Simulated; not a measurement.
Working through an SCF with some post-processing of NaHO, space group Cmcm

Computed with the DFT code, driven from Python.

The script reads `naho.vasp`:
```text
NaHO
1.0
   1.68429369   -5.45125842    0.00000000
   1.68429369    5.45125842    0.00000000
   0.00000000    0.00000000    3.35314460
Na H O
2 2 2
Direct
   0.33931100    0.66068900    0.25000000
   0.66068900    0.33931100    0.75000000
   0.04195634    0.95804366    0.25000000
   0.95804366    0.04195634    0.75000000
   0.86952565    0.13047435    0.75000000
   0.13047435    0.86952565    0.25000000
```

Run as a notebook:

**Cell 1**
```python
from pathlib import Path
import warnings

import dft
from ase.io import read
import numpy as np
from pymatgen.core import Structure
from scipy.ndimage import map_coordinates
```

**Cell 2**
```python
SETTINGS = {
    "functional": "LDA",
    "smearing": "fixed",
}
```

**Cell 3**
```python
warnings.simplefilter("ignore", dft.DeckWarning)
```

**Cell 4**
```python
atoms = read("naho.vasp", format="vasp")
system = dft.Crystal.from_ase(atoms)
```

**Cell 5**
```python
system.resolved().tree()["lattice"]
```
Output:
```text
((1.68429369, -5.45125842, 0.0), (1.68429369, 5.45125842, 0.0), (0.0, 0.0, 3.3531446))
```

**Cell 6**
```python
job = (
    system.calculation()
    .functional(SETTINGS["functional"])
    .basis(24 * dft.Ry, xc_grid=1)
    .kpoints(5, center="gamma")
    .occupations(SETTINGS["smearing"])
    .density()
    .electron_localization_function()
    .output_files(volumetric_format="npy")
    .electric_field_gradient()
    .populations()
)
result = job.run(threads=1)
report = result.report
```

**Cell 7**
```python
result.lattice.cell_ang
```
Output:
```text
array([[ 1.68429369, -5.45125842,  0.        ],
       [ 1.68429369,  5.45125842,  0.        ],
       [ 0.        ,  0.        ,  3.3531446 ]])
```

**Cell 8**
```python
report["kweights"]
```
Output:
```text
[0.008, 0.016, 0.016, 0.032, 0.064, 0.064, 0.032, 0.064, 0.064, 0.016, 0.032, 0.032, 0.032, 0.064,
 0.064, 0.032, 0.064, 0.064, 0.016, 0.032, 0.032, 0.016, 0.032, 0.032, 0.016, 0.032, 0.032]
```

**Cell 9**
```python
energy = report["free_energy_ev"]
print("F of the NaHO cell: {:.6f} eV = {:.6f} Ry = {:.6f} Ha".format(energy, energy / 13.605693, energy / 27.211386))
print("Fermi level {:.4f} eV, {} k-points, {} symmetry operations".format(report["fermi_energy_ev"], report["n_kpoints"], report["n_symmetry_ops"]))
```
Output:
```text
F of the NaHO cell: -4077.487330 eV = -299.689794 Ry = -149.844897 Ha
Fermi level 1.8195 eV, 27 k-points, 8 symmetry operations
```

**Cell 10**
```python
final = Structure(result.lattice.cell_ang, [s.symbol for s in result.lattice.sites], [s.position_frac for s in result.lattice.sites])
# smooth valence density along the shortest bond of atom 0
rho = result.density()
total = sum(channel.density_e_per_ang3 for channel in rho.channels[:2])
grid_cell = np.asarray(rho.fft_grid_basis) @ result.lattice.cell_ang
partner = min(final.get_neighbors(final[0], 5.0), key=lambda n: n.nn_distance)
line = np.linspace(final[0].coords, partner.coords, 11)
points = (line @ np.linalg.inv(grid_cell)) * rho.dims
values = map_coordinates(total, points.T, order=3, mode="grid-wrap")
print(f"from {final[0].specie} to {partner.specie}, {partner.nn_distance:.3f} A")
for t, value in zip(np.linspace(0, partner.nn_distance, 11), values):
    print(f"{t:7.3f} A  {value:9.4f} e/A^3")
```
Output:
```text
from Na to O, 2.277 A
  0.000 A    20.6749 e/A^3
  0.228 A    16.1152 e/A^3
  0.455 A     6.4885 e/A^3
  0.683 A     0.9518 e/A^3
  0.911 A     0.2014 e/A^3
  1.138 A     0.1739 e/A^3
  1.366 A     0.3976 e/A^3
  1.594 A     1.1833 e/A^3
  1.821 A     3.4124 e/A^3
  2.049 A     6.3404 e/A^3
  2.277 A     7.5209 e/A^3
```

**Cell 11**
```python
# ELF is 0.5 in a uniform gas and nears 1 where pairs localise
folder = Path(result.write_results("elf"))
elf = np.load(folder / "elf.npy")
peak = np.unravel_index(elf.argmax(), elf.shape)
print(f"largest ELF {elf.max():.3f} at grid fractions", np.round(np.array(peak) / elf.shape, 3))
for level in (0.2, 0.5, 0.7, 0.8, 0.9):
    print(f"share of the cell with ELF over {level}: {np.mean(elf > level):.3f}")

for row in report["efg"]:
    print({k: round(v, 4) if isinstance(v, float) else v for k, v in row.items() if not isinstance(v, (list, dict))})
```
Output:
```text
largest ELF 0.973 at grid fractions [0.028 0.944 0.25 ]
share of the cell with ELF over 0.2: 0.415
share of the cell with ELF over 0.5: 0.249
share of the cell with ELF over 0.7: 0.122
share of the cell with ELF over 0.8: 0.060
share of the cell with ELF over 0.9: 0.006
{'site': 1, 'element': 'Na', 'v_zz_1e21_v_m2': 1.5294, 'eta': 0.0016, 'by_run_symmetry': 'allowed', 'electrostatic_potential_v': -975.1813}
{'site': 2, 'element': 'Na', 'v_zz_1e21_v_m2': 1.5294, 'eta': 0.0016, 'by_run_symmetry': 'allowed', 'electrostatic_potential_v': -975.1813}
{'site': 3, 'element': 'H', 'v_zz_1e21_v_m2': 4.5644, 'eta': 0.0096, 'by_run_symmetry': 'allowed', 'electrostatic_potential_v': -35.0666}
{'site': 4, 'element': 'H', 'v_zz_1e21_v_m2': 4.5644, 'eta': 0.0096, 'by_run_symmetry': 'allowed', 'electrostatic_potential_v': -35.0666}
{'site': 5, 'element': 'O', 'v_zz_1e21_v_m2': 12.8709, 'eta': 0.0373, 'by_run_symmetry': 'allowed', 'electrostatic_potential_v': -617.1538}
{'site': 6, 'element': 'O', 'v_zz_1e21_v_m2': 12.8709, 'eta': 0.0373, 'by_run_symmetry': 'allowed', 'electrostatic_potential_v': -617.1538}
```

**Cell 12**
```python
files = Path(result.write_results("tables"))
print((files / "populations.tsv").read_text())
```
Output:
```text
# site	symbol	l	j	q
# orbitals = lowdin
# n_electrons = 32.000000
# spilling = 0.005598
0	Na	0_2S	-	1.981878
0	Na	0_3S	-	0.284604
0	Na	1_2P	-	5.995470
1	Na	0_2S	-	1.981878
1	Na	0_3S	-	0.284604
1	Na	1_2P	-	5.995470
2	H	0_1S	-	0.668797
3	H	0_1S	-	0.668797
4	O	0_2S	-	1.721567
4	O	1_2P	-	5.258117
5	O	0_2S	-	1.721567
5	O	1_2P	-	5.258117
```

Reading the output:
- These settings explore the input space; cutoff and mesh may be short of convergence.
- The cutoff lies under the one recommended for these potentials.
- The Fermi level of a run with fixed occupations marks the highest occupied state on its mesh, not mid-gap.
- An absolute Fermi energy rests on an arbitrary zero of the periodic potential and has no direct meaning.
- Densities and potentials on the grid are those of the valence electrons, and inside the cores they hang on the potentials used.
- This cell is a computed structure, which may not be the phase found in nature.
- The script silences the warnings on its input, which a real study should read.
- It ran for 1.8 s on 1 thread of Intel(R) Xeon(R) Gold 6455B (Sapphire Rapids) (shared host), peak memory 0.47 GiB.
